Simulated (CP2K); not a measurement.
Runs of CP2K 2026.2 on SiRu. It takes space group Pm-3m (No. 221, cubic). Conventional cell: a = 2.916 Å, b = 2.916 Å, c = 2.916 Å, α = 90.00°, β = 90.00°, γ = 90.00°. Ru (site symmetry m-3m) has 8 Si at 2.53 Å as nearest neighbours. Si (site symmetry m-3m) has 8 Ru at 2.53 Å as nearest neighbours. The cell comes from a database or a generator and needn't be the stable form of this composition.

```csv
task,level,points a segment of the path (NPOINTS),bands added on the path,gap on the mesh (eV),pressure (GPa)
single point,WC,-,-,none,(b)
band structure,r2SCAN,8,6,none,(a)
band structure,PBEsol,8,6,none,2.0
single point,PW91,-,-,none,8.3
band structure,LDA,8,6,none,-0.4
single point,OLYP,-,-,none,0.5
```

Alike in all rows: potentials or basis POTENTIAL_UZH Ru GTH-PBE-q16, Si GTH-PBE-q4; TZVP-MOLOPT-PBE-GTH basis; no spin polarisation; cell as given; k mesh 9 × 9 × 9; smearing fermi-dirac 0.05 eV.

Estimate the missing entries.

(a) 2.2; (b) 3.4.

Caveats: the potentials were made for another functional, which shifts forces and pressure; the basis of atomic orbitals isn't converged, which shifts pressures, moduli and gaps.

A k mesh can miss the band edges, and the runs leave out spin-orbit coupling on Ru.

A gap of «none» marks a metal or a gap under the smearing width.

Runs at the PBE level aren't shown here.

Wall time of the runs with 2 atoms in the input: WC single point, 42 s; PBEsol band structure, 45 s; LDA band structure, 46 s; OLYP single point, 47 s; PW91 single point, 52 s; r2SCAN band structure, 1.7 min. They ran on one thread of Intel Xeon 6975P-C (Granite Rapids). The times give a sense of scale, and aren't a controlled comparison. The hosts were shared, so the times are rough.
